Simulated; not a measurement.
# V (Im-3m) in the unnamed code: further runs, part 2 of 3

unnamed code.

## 3. Single point, PBEsol+U, collinear spin, random start

Input file input.yaml:

```yaml
crystal:
  lattice:
    - [-1.51435, 1.51435, 1.51435]
    - [1.51435, -1.51435, 1.51435]
    - [1.51435, 1.51435, -1.51435]
  atoms:
    - { symbol: V, position: [0.0, 0.0, 0.0], spin: -0.81 }
hamiltonian:
  xc: pbesol
  pseudopotentials: { kind: paw }
  hubbard: { sites: [{ species: V, l: d, u_eff: 4.0 }], projectors: atomic }
magnetization:
  spin_polarized: true
kpoints:
  mp_grid: { grid: [12, 12, 12] }
scf:
  occupations: { method: fermi_dirac, width: 0.3 }
output:
  forces: true
  stress: true
  eigenvalues: true
basis:
  ecutwfc: "350 eV"
```

Potentials or basis: unnamed-code PAW.

Command:

```console
$ dft run input.yaml --threads 1 --pin off --max-ram 2560MiB --backend cpu --events-out ev --progress --plain --runs-dir out
```

Standard output:

```text
Warning: basis.ecutwfc = 350 eV is below the records' recommended 420 eV, and the density's cutoff is lower with it unless basis.ecutrho_ratio is high enough to keep the records' density cutoff: compare with a run at a higher cutoff
Warning: RAYON_NUM_THREADS=1 ignored (pool sized by the plan → 1); use --threads N
Engine: dft, aarch64-unknown-linux-gnu
Pseudopotentials: kind: paw
Pseudopotential: V, paw, valence charge 13, recommended cutoff 420 eV (normal), V.paw
Functional definition: PBEsol
  exchange = pbesol_x
  correlation = pbesol_c
Crystal: 1 atoms, lattice volume = 13.891 Å³
Basis set: ecut = 350 eV, 201 PW (Γ), exchange–correlation on 36×36×36 points (8 copies of the dense FFT grid, shifted against one another)
Bands: 11, of which v1, the nominal top of the filled ones, is band 7 counted from 1 (6 counted from 0)
Symmetry: 48 space group operations
Space group: Im-3m (ITA 229), of the structure as read, at distance tolerance 2.4e-5 Å
Magnetic group: BNS 229.140 (UNI 1642), of the structure as read, at distance tolerance 2.4e-5 Å
k-points: 72 of 1728
Non-local potential: V, projectors of the file, l = 0: 3, l = 1: 2, l = 2: 3, l = 3: 1
PAW form: soft (Blöchl's): semilocal exchange-correlation on the pseudo side does not see the compensation charge
[... 77 lines left out ...]
  E_ewald      = -1462.049804
  E_core_change = 0.149679  (= ΣΔE_core)
  E_smearing   = -0.318873  (= −TS)
  E_closure    = 0.000000  (closes the sum)
  Σ components = -2880.688085   (vs F -2880.688085, Δ=0.00e0)
--- Forces (eV/Å), atoms counted from 1 ---
  atom   1  V     -0.00000000     0.00000000     0.00000000
  max |Σ_I F_I| component: 1.05e-31 eV/Å
--- Stress (GPa, compression-positive) ---
       16.704586       0.000000       0.000000
       -0.000000      16.704586      -0.000000
       -0.000000       0.000000      16.704586
  P = ⅓ Tr σ = 16.7046 GPa (167.046 kbar)
--- Band table (eV; the first three rows and the last of 144) ---
  k-point 0 ↑: bands = ["-46.6238", "-20.0927", "-20.0927", "-20.0927", "9.7549", "18.5855", "18.5855", "18.7440", "18.7440", "18.7440", "36.4999"]
  k-point 1 ↑: bands = ["-46.6115", "-20.1507", "-20.1091", "-20.0932", "10.0306", "18.3861", "18.5968", "18.6346", "18.7801", "18.9167", "35.9506"]
  k-point 2 ↑: bands = ["-46.5750", "-20.3085", "-20.1542", "-20.0946", "10.8454", "17.8127", "18.3513", "18.6418", "18.9672", "19.4183", "34.4191"]
  k-point 71 ↓: bands = ["-47.6390", "-21.9921", "-21.9921", "-21.9921", "13.3586", "13.3586", "18.0097", "18.0097", "18.0097", "25.1850", "25.1850"]
Occupation matrices written to <dir>
```

Wall time 12 s (1 thread of Arm Neoverse V2, shared host); peak memory 0.47 GiB.

The run converged, but some of its settings lie outside the range that counts as converged (typed here: scf.occupations.method = fermi_dirac; scf.occupations.width = 0.3; basis.ecutwfc = 350 eV), so its numbers aren't taken as properties of the crystal.

Results:

```yaml
Free_energy: -2880.6881 eV
Pressure: 16.7 GPa
Band_gap_on_the_k_mesh: none (metal or under the smearing width)
Net_moment: -1.63 μB per cell
Absolute_moment: 1.68 μB per cell
Site_moments: V -1.38 μB
```

Caveat: the magnetic or orbital state may not be the lowest; the pressure holds a Pulay correction of +2.6 GPa for the finite cutoff; the PAW data sets come from PBE, with cores solved anew for the run's functional, which leaves a small shift of forces and pressure; the U is typed as a test and isn't derived for this compound; the cutoff lies under the one recommended for these potentials.

## 4. Ladder of functionals, PBEsol+U, collinear spin, ferromagnetic start

Input file input.yaml:

```yaml
crystal:
  lattice:
    - [-1.51435, 1.51435, 1.51435]
    - [1.51435, -1.51435, 1.51435]
    - [1.51435, 1.51435, -1.51435]
  atoms:
    - { symbol: V, position: [0.0, 0.0, 0.0], spin: 2.0 }
hamiltonian:
  xc: pbesol
  pseudopotentials: { kind: paw, source: jth, xc_functional: pbe }
  hubbard:
    sites: [{ species: V, l: d, u_eff: 4.5 }]
    projectors: all-electron-ortho-atomic
magnetization:
  spin_polarized: true
kpoints:
  mp_grid: { grid: [12, 12, 12] }
scf:
  occupations: { method: fermi_dirac, width: 0.15 }
output:
  forces: true
  stress: true
  eigenvalues: true
  xc_energy_on_converged_density: [lda, pbe, rpbe, revpbe, blyp, r2scan]
```

Potentials or basis: JTH PAW.

Command:

```console
$ dft run input.yaml --threads 1 --pin off --max-ram 2560MiB --backend cpu --events-out ev --progress --plain --runs-dir out
```

Standard output:

```text
Warning: the checks of this V dataset prove no rule for summing its radial tables, as where they were carried onto another mesh than they were made on, and Gregory's rule is taken, under which a leading mesh point left out moves its sums only by what lay on the interval it spanned. That does not make them correct, and they differ from Quantum ESPRESSO's on this file; a re-export a fraction of a mesh step off can move them. hamiltonian.pseudopotentials.radial_quadrature: simpson_from_first_knot sums it by `pw.x`'s rule; on a PAW file no value gives `pw.x`'s numbers. What more to know: hamiltonian.pseudopotentials.radial_quadrature, in the input reference
Warning: RAYON_NUM_THREADS=1 ignored (pool sized by the plan → 1); use --threads N
V: projections on atomic orbitals take those of the free atom [Ne] 3s2 3p6 3d3 4s2, of charge +0.00 (hamiltonian.pseudopotentials.projection_atoms); the dataset's partial waves leave at most 3.1e-8 of an orbital's norm unspanned inside its sphere
[... 2 set-up lines as earlier in the session ...]
Pseudopotential: V, paw, valence charge 13, recommended cutoff 1410 eV (normal), V.paw
[... 2 set-up lines as earlier in the session ...]
[... 87 lines left out ...]
  max |Σ_I F_I| component: 1.68e-31 eV/Å
--- Stress (GPa, compression-positive) ---
       28.856464       0.000000       0.000000
        0.000000      28.856464       0.000000
       -0.000000      -0.000000      28.856464
  P = ⅓ Tr σ = 28.8565 GPa (288.565 kbar)
--- E_xc of listed functionals on the converged density (eV per cell; not total energies) ---
  on the closing iteration's output density plus the core of the run's pseudopotentials (for a meta-GGA, its output tau too, plus the cores' where a run under it adds that), as the run's own E_xc is; on PAW an entry holds the one-centre parts besides; self-consistent for pbesol alone
  E_xc = -1185.123042  lda
  E_xc = -1237.383068  pbe
  E_xc = -1241.859918  rpbe
  E_xc = -1240.580213  revpbe
  E_xc = -1243.822431  blyp
  E_xc = -1242.428673  r2scan
--- Band table (eV; the first three rows and the last of 144) ---
  k-point 0 ↑: bands = ["-47.5621", "-21.0290", "-21.0290", "-21.0290", "9.2078", "14.6237", "14.6237", "14.6237", "19.5212", "19.5212", "36.0297", "36.0297"]
  k-point 1 ↑: bands = ["-47.5501", "-21.0886", "-21.0477", "-21.0293", "9.4804", "14.5114", "14.6069", "14.8194", "19.3819", "19.5264", "35.5201", "35.9733"]
  k-point 2 ↑: bands = ["-47.5181", "-21.2491", "-21.0982", "-21.0301", "10.2301", "14.2159", "14.5745", "15.3793", "19.0830", "19.5518", "33.9716", "35.4281"]
  k-point 71 ↓: bands = ["-45.5494", "-19.9116", "-19.9116", "-19.9116", "14.5334", "14.5334", "23.3444", "23.3444", "23.3444", "26.9718", "26.9718", "26.9718"]
Occupation matrices written to <dir>
```

occupation_matrices:

```text
# The occupation matrices of the corrected shells as a run of the unnamed code 0.0.0 ended. An entry of
# hamiltonian.hubbard.sites starts from them by `starting_ns: <path of this file>`, where that key's refused
# combinations let it.
[... 23 lines left out ...]
  site0_d_down:
    matrix:
      - [0.36052323466008734, 1.8431436932253575e-18, 2.168404344971009e-19, -7.49454751730605e-18, 3.903127820947816e-18]
      - [7.589415207398531e-19, 0.08036062328142239, 4.336808689942018e-19, -8.673617379884035e-19, 5.421010862427522e-20]
      - [-1.0842021724855044e-18, 3.7947076036992655e-19, 0.0803606232814224, 1.3010426069826053e-18, 1.3552527156068805e-19]
      - [-7.14218181124826e-18, -1.3010426069826053e-18, 2.168404344971009e-18, 0.3605232346600876, -1.6263032587282567e-19]
      - [2.168404344971009e-18, -3.7947076036992655e-19, 2.710505431213761e-20, 9.75781955236954e-19, 0.08036062328142239]
```

It took 59 s on 1 thread of Arm Neoverse V2, shared host; peak memory 1.2 GiB.

What came out:

| Property | Result |
| --- | --- |
| Free energy | -2879.9866 eV |
| Pressure | 28.9 GPa |
| Band gap on the k mesh | none (metal or under the smearing width) |
| Net moment | 2.06 μB per cell |
| Absolute moment | 2.08 μB per cell |
| Site moments | V +1.76 μB |

Levels at points of the mesh, in eV from the Fermi level:
Spin up:
```tsv
k point	band 5	band 6	band 7	band 8	band 9	band 10
(0.00, 0.00, 0.00)	-8.25	-2.83	-2.83	-2.83	2.07	2.07
(0.00, 0.00, -0.50)	-5.48	-4.31	-0.12	0.82	1.32	2.39
(-0.50, -0.50, -0.50)	-3.30	-3.30	0.44	0.44	0.44	8.05
```
Spin down:
| k point | band 2 | band 3 | band 4 | band 5 | band 6 | band 7 | band 8 | band 9 |
| --- | --- | --- | --- | --- | --- | --- | --- | --- |
| (0.00, 0.00, 0.00) | -36.79 | -36.79 | -36.79 | -7.22 | 2.53 | 2.53 | 2.60 | 2.60 |
| (0.00, 0.00, -0.50) | -37.64 | -37.05 | -36.80 | -2.35 | 0.83 | 0.98 | 2.96 | 3.27 |
| (-0.50, -0.50, -0.50) | -37.36 | -37.36 | -37.36 | -2.92 | -2.92 | 5.89 | 5.89 | 5.89 |

Eigenvalues of the final occupation matrices:
| site | spin | trace | eigenvalues |
| --- | --- | --- | --- |
| site 1 | 1 | 2.97 | 0.28 0.28 0.80 0.80 0.80 |
| site 1 | 2 | 0.96 | 0.08 0.08 0.08 0.36 0.36 |

Caveat: the magnetic or orbital state may not be the lowest; the pressure on the cell as given is tens of GPa; the U is typed as a test and isn't derived for this compound. The state reached can hang on the start; a lower one may exist.

(Continued in part 3 of 3.)
